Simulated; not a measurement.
**LaAs: eigenvalues along the path**

```xyz
2
Lattice="0.0000 3.0625 3.0625 3.0625 0.0000 3.0625 3.0625 3.0625 0.0000" Properties=species:S:1:pos:R:3 pbc="T T T"
La    0.0000    0.0000    0.0000
As    3.0625    3.0625    3.0625
```

Atom numbers follow the list: La1, As2.

The cell is COD entry 9008656, as deposited and not checked against the literature; nothing was relaxed.

No spin–orbit coupling, which matters for the heavy atoms here.

These are results of DFT, PBE, all-electron LAPW, scalar-relativistic, not measurements.

Numerical set-up: a Γ-centred 12×12×12 k mesh, Fermi–Dirac smearing of 0.03 eV, basis error target 0.25 meV/atom, no spin polarisation.

Path points, in fractions of the reciprocal vectors: Γ (0.000, 0.000, 0.000), X (0.500, 0.000, 0.500), U (0.625, 0.250, 0.625), K (0.375, 0.375, 0.750), L (0.500, 0.500, 0.500), W (0.500, 0.250, 0.750). Levels in eV from the Fermi level; bands 20 to 30, counted from the lowest band of the run. The gap is zero.

```
# k(1/Å) point b20 b21 b22 b23 b24 b25 b26 b27 b28 b29 b30
0.000 Γ -15.55 -15.55 -15.55 -9.89 0.11 0.11 0.11 1.67 1.67 1.67 2.41
0.128 - -15.57 -15.55 -15.55 -9.83 -0.33 0.04 0.04 1.53 1.82 1.82 2.49
0.256 - -15.64 -15.57 -15.57 -9.66 -1.13 -0.11 -0.11 1.21 2.13 2.13 2.59
0.385 - -15.74 -15.60 -15.60 -9.47 -1.78 -0.23 -0.23 0.86 2.42 2.42 2.61
0.513 - -15.83 -15.63 -15.63 -9.34 -2.09 -0.28 -0.28 0.53 2.59 2.59 2.63
0.641 - -15.90 -15.67 -15.67 -9.33 -2.03 -0.28 -0.28 0.24 2.65 2.68 2.68
0.769 - -15.95 -15.69 -15.69 -9.40 -1.68 -0.23 -0.23 0.03 2.66 2.70 2.73
0.898 - -15.97 -15.71 -15.71 -9.49 -1.27 -0.19 -0.19 -0.10 2.66 2.70 2.76
1.026 X -15.98 -15.72 -15.72 -9.53 -1.09 -0.17 -0.17 -0.15 2.66 2.70 2.77
1.071 - -15.98 -15.72 -15.72 -9.52 -1.09 -0.32 -0.19 0.01 2.66 2.70 2.77
1.116 - -15.98 -15.73 -15.71 -9.50 -1.09 -0.50 -0.24 0.16 2.66 2.69 2.76
1.162 - -15.97 -15.75 -15.71 -9.47 -1.10 -0.69 -0.33 0.33 2.66 2.69 2.76
1.207 - -15.96 -15.77 -15.70 -9.43 -1.11 -0.89 -0.44 0.49 2.65 2.68 2.76
1.253 - -15.95 -15.79 -15.70 -9.38 -1.12 -1.10 -0.57 0.67 2.64 2.66 2.76
1.298 - -15.94 -15.82 -15.69 -9.32 -1.31 -1.13 -0.70 0.87 2.63 2.65 2.75
1.343 - -15.92 -15.85 -15.68 -9.25 -1.52 -1.15 -0.84 1.07 2.62 2.63 2.75
1.389 U -15.91 -15.88 -15.67 -9.19 -1.72 -1.16 -0.97 1.29 2.60 2.60 2.74
1.467 - -15.91 -15.87 -15.67 -9.15 -1.82 -1.17 -1.05 1.44 2.53 2.63 2.74
1.546 - -15.93 -15.85 -15.68 -9.11 -1.91 -1.18 -1.12 1.66 2.44 2.66 2.73
1.624 - -15.94 -15.82 -15.69 -9.09 -1.98 -1.19 -1.17 1.90 2.30 2.68 2.73
1.703 - -15.94 -15.81 -15.70 -9.08 -2.01 -1.19 -1.19 2.10 2.14 2.69 2.72
1.781 - -15.94 -15.82 -15.69 -9.09 -1.98 -1.19 -1.17 1.90 2.30 2.68 2.73
1.860 - -15.93 -15.85 -15.68 -9.11 -1.91 -1.18 -1.12 1.66 2.44 2.66 2.73
1.938 - -15.91 -15.87 -15.67 -9.15 -1.82 -1.17 -1.05 1.44 2.53 2.63 2.74
2.017 K -15.91 -15.88 -15.67 -9.19 -1.72 -1.16 -0.97 1.29 2.60 2.60 2.74
2.153 - -15.96 -15.85 -15.63 -9.00 -2.24 -1.32 -1.17 1.94 2.49 2.54 2.73
2.289 - -16.00 -15.79 -15.60 -8.89 -2.54 -1.52 -1.13 2.34 2.38 2.46 2.71
2.425 - -15.99 -15.72 -15.57 -8.91 -2.55 -1.55 -1.01 2.14 2.33 2.55 2.70
2.561 - -15.92 -15.66 -15.56 -9.08 -2.26 -1.40 -0.81 1.94 2.17 2.56 2.68
2.697 - -15.81 -15.61 -15.55 -9.35 -1.71 -1.07 -0.53 1.76 1.98 2.43 2.66
2.833 - -15.68 -15.58 -15.54 -9.62 -0.98 -0.61 -0.23 1.65 1.82 2.14 2.64
2.969 - -15.58 -15.55 -15.55 -9.82 -0.25 -0.13 0.02 1.64 1.71 1.82 2.50
3.105 Γ -15.55 -15.55 -15.55 -9.89 0.11 0.11 0.11 1.67 1.67 1.67 2.41
3.216 - -15.57 -15.55 -15.55 -9.84 -0.11 -0.02 -0.02 1.67 1.73 1.73 2.47
3.327 - -15.65 -15.55 -15.55 -9.70 -0.64 -0.33 -0.33 1.66 1.87 1.87 2.60
3.438 - -15.76 -15.56 -15.56 -9.49 -1.26 -0.70 -0.70 1.69 2.06 2.06 2.72
3.549 - -15.88 -15.56 -15.56 -9.23 -1.87 -1.04 -1.04 1.77 2.26 2.26 2.78
3.660 - -16.00 -15.57 -15.57 -8.97 -2.40 -1.33 -1.33 1.92 2.41 2.41 2.80
3.771 - -16.10 -15.58 -15.58 -8.74 -2.82 -1.55 -1.55 2.09 2.50 2.50 2.81
3.882 - -16.16 -15.58 -15.58 -8.58 -3.09 -1.68 -1.68 2.24 2.55 2.55 2.81
3.993 L -16.18 -15.58 -15.58 -8.53 -3.18 -1.72 -1.72 2.29 2.56 2.56 2.81
4.084 - -16.17 -15.59 -15.58 -8.55 -3.14 -1.70 -1.69 2.29 2.55 2.56 2.81
4.174 - -16.15 -15.62 -15.59 -8.63 -3.00 -1.64 -1.62 2.26 2.50 2.57 2.79
4.265 - -16.11 -15.67 -15.61 -8.74 -2.79 -1.54 -1.51 2.22 2.43 2.58 2.77
4.356 - -16.06 -15.72 -15.63 -8.86 -2.53 -1.42 -1.39 2.17 2.33 2.62 2.75
4.446 - -16.00 -15.77 -15.66 -8.98 -2.26 -1.29 -1.28 2.12 2.22 2.66 2.73
4.537 - -15.94 -15.81 -15.70 -9.08 -2.01 -1.19 -1.19 2.10 2.14 2.69 2.72
4.628 - -15.89 -15.84 -15.74 -9.14 -1.82 -1.14 -1.14 2.09 2.10 2.72 2.72
4.719 W -15.85 -15.85 -15.77 -9.16 -1.75 -1.13 -1.13 2.09 2.09 2.72 2.72
4.783 - -15.88 -15.83 -15.77 -9.18 -1.70 -1.14 -1.09 1.84 2.28 2.72 2.73
4.847 - -15.90 -15.80 -15.77 -9.22 -1.55 -1.15 -1.04 1.56 2.42 2.71 2.74
4.911 - -15.92 -15.78 -15.76 -9.28 -1.33 -1.14 -0.96 1.26 2.52 2.70 2.75
4.975 - -15.94 -15.76 -15.75 -9.35 -1.13 -1.05 -0.85 0.95 2.58 2.70 2.75
5.039 - -15.96 -15.74 -15.74 -9.42 -1.11 -0.74 -0.72 0.65 2.63 2.69 2.76
5.103 - -15.97 -15.73 -15.73 -9.48 -1.10 -0.56 -0.46 0.36 2.65 2.69 2.76
5.167 - -15.98 -15.72 -15.72 -9.52 -1.09 -0.37 -0.24 0.09 2.66 2.70 2.77
5.231 X -15.98 -15.72 -15.72 -9.53 -1.09 -0.17 -0.17 -0.15 2.66 2.70 2.77
```

The run behind this (2 atoms in its input) took 29 s of wall time on one thread (processor not recorded). The program was a development build.
